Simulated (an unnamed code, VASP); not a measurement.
Two plane-wave programs on TiSi

Contents of INCAR:

```
SYSTEM = TiSi
ALGO = Fast ; EDIFF = 1E-6
ENCUT = 520 ; GGA = PS
ISIF = 2 ; ISMEAR = 0
LASPH = .TRUE. ; LCHARG = .TRUE.
LELF = .TRUE. ; LREAL = .FALSE.
LVHAR = .TRUE. ; LWAVE = .FALSE.
NBANDS = 15 ; NELM = 100
PREC = Accurate ; SIGMA = 0.1
```

The input KPOINTS:

```
k-points
0
G
  12 16 16
  0 0 0
```

POSCAR

```
TiSi
1.0
    3.5471546603      0.0000000000      0.0000000000
    0.0000000000      1.7443840205      2.1600628072
    0.0000000000     -1.7443840205      2.1600628072
Ti Si
1 1
Direct
    0.0000000000      0.0308139077      0.0308139077
    0.5000000000      0.5706860923      0.5706860923
```

Input for the unnamed code:

```yaml
crystal:
  lattice:
    - [3.5471546603, 0.0, 0.0]
    - [0.0, 1.7443840205, 2.1600628072]
    - [0.0, -1.7443840205, 2.1600628072]
  atoms:
    - { symbol: Ti, position: [0.0, 0.0308139077, 0.0308139077] }
    - { symbol: Si, position: [0.5, 0.5706860923, 0.5706860923] }
basis:
  ecutwfc: 420
kpoints:
  mp_grid: { grid: [12, 16, 16] }
hamiltonian:
  xc: pbesol
scf:
  occupations: { method: gaussian, width: 0.1 }
output:
  forces: true
  stress: true
  eigenvalues: true
```

Alike in both runs: task single point; functional PBEsol; k mesh 12 × 16 × 16; occupations gaussian, width 0.1 eV; no spin polarisation.

|  | VASP | unnamed code |
| --- | --- | --- |
| version | VASP 6.6.1 | unnamed code |
| potentials or method | VASP PAW PBE potentials, release 64 (Ti_sv, Si) | scalar-relativistic, plane waves, PAW |
| plane-wave cutoff (eV) | 520 | 420 |
| valence electrons in the cell | 16 | 16 |

```csv
,VASP,unnamed code,unnamed code less VASP
gap on the k mesh at the Fermi level (eV),none,none,-
pressure (GPa),13.9,13.6,-0.27
largest component of the traceless stress (GPa),8.96,8.86,-0.106
rms of the force components (eV/Å),0.146,0.145,-0.0003
```

Atom by atom the forces differ by 0.000 eV/Å (rms over components). A gap of «none» marks a metal or a gap that the smearing closes.

Caveats: the PAW data sets were made with another functional, which shifts forces and pressure a little (VASP).

Cost of the runs:

- unnamed code: 7.6 s of wall time on 1 thread (processor not recorded), started by `dft run input.yaml --threads 1 --pin off --max-ram 1331MiB --backend cpu --events-out ev --progress --plain --runs-dir out`.

Each time is that of a single run on a host shared with other jobs, which can slow it. A run may also have computed things that aren't shown. The unnamed code was a development build. These times show the scale of the cost.
